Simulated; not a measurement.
# MgSe: strain energy, fitted

MgSe, Fm-3m, a = 5.509 Å. The program: PBE, PAW, 420 eV, Γ-centred 8×8×6 mesh on 4 atoms, Gaussian smearing 0.02 eV; no spin polarisation. Series: shear of c along a, cell held, atoms fixed by symmetry; x is the strain in per cent (engineering shear). The axes a, b, c are those of the computed cell (3.895, 3.895, 5.509 Å), along [1 1 0], [-1 1 0], [0 0 1] of the cell named above. y is the free energy over the unstrained cell, V0 = 20.895 Å³/atom. Symmetry makes y even in x.

```tsv
x (%)	y (meV/atom)
0.0	0.00
2.0	?
4.0	4.41
6.0	9.91
8.0	17.58
12.0	39.31
```

Question: Fit y = c2 x² + c4 x⁴ to the other rows, turn c2 into a modulus, and predict the missing energy.

Answer: Least squares on the rows shown. y = 0.27604 x² − 2.1186×10⁻⁵ x⁴. In eV per unit strain² c2 is 2.760; this is the shear stiffness (E = ½ C V0 γ²): 2 × 2.760 × 160.2 / (20.895) = 42 GPa. At x = 2.0 the fit asked for gives 1.10 meV/atom. The run gave 1.10 meV/atom, the same to the digits shown.

Time and hardware: 9 of the runs behind this (inputs of 4 atoms) took 14 s to 2.1 min of wall time each (median 54 s), on one thread of Arm Neoverse N1 (where recorded). Some hosts were shared, and the program was a development build.
